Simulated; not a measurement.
Relaxed sheet of ZrS2:

```
CELL_PARAMETERS angstrom
3.64816 0.00000 0.00000
-1.82408 3.15940 0.00000
0.00000 0.00000 31.84282
ATOMIC_POSITIONS crystal
S 0.66667 0.33333 0.45419
Zr 0.00000 0.00000 0.50000
S 0.33333 0.66667 0.54581
```

The calculation used DFT PBE+D3(BJ), scalar-relativistic, plane waves, PAW. Plane waves to 420 eV, a k mesh through Γ of 12×12×1 on the computed 3-atom cell and Gaussian smearing (0.02 eV); no spin polarisation. The sheet is isolated along c (Coulomb cut-off).

Atoms relax at each strain; stress is positive in compression. Unstrained: gap 1.10 eV, thickness 2.918 Å.

(1) How does it respond to strain along x (y held) of -2, +2, +5 %?

## Answers

(1)
```json
{"strain (%)": "-2", "ΔE (meV/cell)": "11.7", "σxx (N/m)": "1.65", "σyy (N/m)": "0.31", "gap": "0.90 eV", "thickness (Å)": "2.951"}
{"strain (%)": "+2", "ΔE (meV/cell)": "10.8", "σxx (N/m)": "-1.46", "σyy (N/m)": "-0.26", "gap": "1.16 eV", "thickness (Å)": "2.882"}
{"strain (%)": "+5", "ΔE (meV/cell)": "63.7", "σxx (N/m)": "-3.38", "σyy (N/m)": "-0.69", "gap": "1.24 eV", "thickness (Å)": "2.832"}
```

Wall time of the runs with 3 atoms in the input, where recorded: PBE+D3(BJ) cell relaxation (2 runs), 31 to 40 s each; PBE+D3(BJ) relaxation (3 runs), 68 to 89 s each. They ran on one thread of various Arm Neoverse and Intel Xeon processors. This isn't a like-for-like benchmark. The hosts were shared, so the times are rough. The program was a development build.
